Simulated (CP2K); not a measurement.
Crystal: CrCl3.

```
Cr Cl
1.0
     6.89396    0.00000    0.00000
     4.28637    5.39942    0.00000
     4.28637    2.07006    4.98685
Cr Cl
2 6
Cartesian
  5.1577 2.4908 1.6630
  10.3090 4.9786 3.3239
  10.0262 2.6959 2.8392
  6.3696 1.8899 3.5855
  5.4405 4.7736 2.1476
  8.3453 4.9902 4.6159
  7.1214 2.4792 0.3709
  9.0971 5.5795 1.4013
```

The cell is a database's computed one.

Base run:

```yaml
Program: CP2K 2026.2
Functional: r2SCAN
Potentials_or_basis: POTENTIAL_UZH Cr GTH-SCAN-q14, Cl GTH-SCAN-q7; TZVP-MOLOPT-SCAN-GTH basis
Density_cutoff: 9184 eV
k_mesh: 6 × 6 × 6
Occupations: fermi-dirac, width 0.0259 eV
Spin: collinear spin, ferromagnetic start
Starting_moments: "[3.0, 3.0, 0.0, 0.0, 0.0, 0.0, 0.0, 0.0] μB"
```

Its results: pressure 1.3 GPa; site moments Cr +3.19; Cl -0.06 μB; largest force 0.189 eV/Å.

**Question.** The run is repeated on the same cell with these changes: functional from r2SCAN to TASK; occupations from fermi-dirac, width 0.0259 eV to fermi-dirac, width 0.05 eV. What comes out?

**Answer.** Pressure 8.7 GPa; site moments Cr +3.46; Cl -0.15 μB; largest force 0.589 eV/Å.

Caveats: the basis of atomic orbitals isn't converged, which shifts pressures, moduli and gaps; only a ferromagnetic start was run, and an antiferromagnetic order may lie lower in energy; the potentials were made for another functional, which shifts forces and pressure (some runs).

Wall time of the runs with 8 atoms in the input: r2SCAN band structure, 3.1 min; TASK band structure, 3.8 min. They ran on 3 MPI ranks of Intel Xeon Platinum 8375C (Ice Lake). Launch command: `OMP_NUM_THREADS=1 mpirun -n 3 cp2k.psmp -i crcl3_bands.inp -o crcl3_bands.out`. Each time covers all that its run computed. The hosts were shared with other jobs.
